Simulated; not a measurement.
TiAu:

```xyz
2
Lattice="3.2540 0.0000 0.0000 0.0000 3.2540 0.0000 0.0000 0.0000 3.2540" Properties=species:S:1:pos:R:3 pbc="T T T"
Au    0.0000    0.0000    0.0000
Ti    1.6270    1.6270    1.6270
```

Measurements of this composition are mostly on another form, of space group No. 51.

Base run:

| Quantity | Value |
| --- | --- |
| Program | unnamed code |
| Functional | r2SCAN |
| Potentials or basis | all-electron LAPW, scalar-relativistic |
| Cutoff | 245 eV (chosen from the basis error) |
| Basis error allowed | 0.001 eV/atom |
| k mesh | 8 × 8 × 8 |
| Occupations | fermi-dirac, width 0.05 eV |
| Spin | no spin polarisation |

Its results: pressure -1.8 GPa.

Task: The run is repeated on the same cell with these changes: functional from r2SCAN to PBEsol. What comes out?

Result: Pressure -5.0 GPa.

Of two timed runs behind this (inputs of 2 atoms), the shorter needed 21 s of wall time and the longer 47 s, on one thread of AMD EPYC 7R43 (Zen 3) or Intel Xeon at 2.5 GHz (Skylake/Cascade Lake). The hosts were shared with other jobs. The program was a development build.
